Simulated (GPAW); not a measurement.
A calculation with GPAW 26.7.0 of CaTl (native input, structure from a POSCAR):

run.py

```python
from ase.io import read
from gpaw import PW
from gpaw.dft import DFT

atoms = read('POSCAR')

dft = DFT(atoms,
          mode=PW(600),
          xc='PBE',
          kpts={'size': (7, 7, 7), 'gamma': True},
          occupations={'name': 'fermi-dirac', 'width': 0.05},
          nbands=21,
          convergence={'density': 1e-05, 'energy': 1e-05},
          maxiter=150,
          txt='gpaw.txt')
print(f'Energy: {dft.calculate_energy():.6f} eV')
print('Forces (eV/A):')
print(dft.calculate_forces().round(4))
print('Stress (eV/A^3):', dft.calculate_stress().round(6))
dft.write_gpw_file('gs.gpw')
```

Contents of POSCAR:

```
CaTl
1.0
    3.8470000000      0.0000000000      0.0000000000
    0.0000000000      3.8470000000      0.0000000000
    0.0000000000      0.0000000000      3.8470000000
Tl Ca
1 1
Direct
    0.5000000000      0.5000000000      0.5000000000
    0.0000000000      0.0000000000      0.0000000000
```

Potentials or basis: GPAW PAW data sets (gpaw-data 1.2.1), pw.

Run with:

```console
$ OMP_NUM_THREADS=1 python run.py
```

Write the same calculation in another form: ASE script, structure typed inline.

As run:

The input run.py:

```python
from ase import Atoms
from ase.dft.bandgap import bandgap
from ase.io import write
from ase.units import GPa
from gpaw import GPAW, PW

atoms = Atoms(['Tl', 'Ca'],
              cell=[[3.847, 0.0, 0.0],
                    [0.0, 3.847, 0.0],
                    [0.0, 0.0, 3.847]],
              scaled_positions=[[0.5, 0.5, 0.5],
                                [0.0, 0.0, 0.0]],
              pbc=True)

calc = GPAW(mode=PW(600),
            xc='PBE',
            kpts={'size': (7, 7, 7), 'gamma': True},
            occupations={'name': 'fermi-dirac', 'width': 0.05},
            nbands=21,
            convergence={'density': 1e-05, 'energy': 1e-05},
            maxiter=150,
            txt='gpaw.txt')
atoms.calc = calc
energy = atoms.get_potential_energy()
forces = atoms.get_forces()
stress = atoms.get_stress()
calc.write('gs.gpw')
write('result.traj', atoms)
print(f'Energy: {energy:.6f} eV')
print('Forces (eV/A):')
print(forces.round(4))
print('Stress (GPa):', (stress / GPa).round(3))
print('Fermi level:', round(calc.get_fermi_level(), 4), 'eV')
print(f'Gap: {bandgap(calc)[0]:.4f} eV, direct: {bandgap(calc, direct=True)[0]:.4f} eV')
```

Potentials or basis: GPAW PAW data sets (gpaw-data 1.2.1), pw.

Launch:

```sh
$ OMP_NUM_THREADS=1 python run.py
```

Both were run:

|  | native input, structure from a POSCAR | ASE script, structure typed inline |
| --- | --- | --- |
| Pressure | 1.1 GPa | 1.1 GPa |
| Band gap on the k mesh | none (metal or under the smearing width) | none (metal or under the smearing width) |

Keys that steer only the numerical path or the files written may differ.

Timing: of two timed runs behind this (PBE single point; inputs of 2 atoms), the shorter took 9.1 s of wall time and the longer 9.2 s, on one thread of Intel Xeon 6975P-C (Granite Rapids). The hosts were shared, so the times are rough.
